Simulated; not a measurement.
# WSeS under changes of volume

One of the cells (34.673 Å³/atom); the others are scaled copies at fixed shape and fractional positions:

```
CELL_PARAMETERS angstrom
3.24783 0.00000 0.00000
-1.62392 2.81270 0.00000
0.00000 0.00000 22.77338
ATOMIC_POSITIONS crystal
W 0.33333 0.66667 0.45132
W 0.00000 0.00000 0.15055
Se 0.00000 0.00000 0.37720
Se 0.00000 0.00000 0.52538
S 0.33333 0.66667 0.21810
S 0.33333 0.66667 0.08305
```

- Program: an electronic-structure code
- Functional: PBE
- Potentials or basis: built-in PAW
- Cutoff: 420 eV (not typed: the program's choice for these potentials)
- k mesh: 9 × 9 × 2
- Occupations: fermi-dirac, width 0.05 eV
- Spin: no spin polarisation

```csv
volume (Å³/atom),energy over the lowest point (meV/atom),gap on the mesh (eV),largest force (eV/Å)
32.593,?,?,?
33.286,24.60,0.86,1.105
33.980,8.66,0.82,0.705
34.673,0.73,0.77,0.335
35.367,0.00,0.73,0.109
36.060,5.73,0.69,0.416
36.754,17.27,0.65,0.699
```

What does the run at 32.593 Å³/atom give?

Energy over the lowest point 49.45 meV/atom; gap on the mesh 0.91 eV; largest force 1.539 eV/Å.

Worked out: A Birch-Murnaghan fit of order 3 (a polynomial in V^(-2/3)) to the other rows has its minimum at 35.09 Å³/atom with B0 = V·E''(V) = 79 GPa and B' = 4.4 at fixed shape and positions, which overstates the stiffness. It gives 49.44 meV/atom at 32.593 Å³/atom, against the run's 49.45. A straight line through the other rows of the gap, of slope -2.13 eV per unit of ln V (its deformation potential), extrapolates to 0.91 eV, against the run's 0.91.

Energies are extrapolated to zero smearing.

Caveats: odd divisions of the mesh miss points on the zone boundary, where band edges often lie, so the gap on the mesh can be too wide; spin-orbit coupling is left out, which moves the levels of the heavy elements.

A mesh can miss the band edges.

Run times: 7 timed runs behind this (PBE single point; inputs of 6 atoms) needed 11 to 19 s of wall time each (median 13 s), on one thread of Intel Xeon at 2.3 GHz. Launch command: `dft run input.yaml --threads 1 --pin off --max-ram 3584MiB --backend cpu --events-out ev --progress --plain --runs-dir out`. The hosts were shared, so the times are rough. The program was a development build.
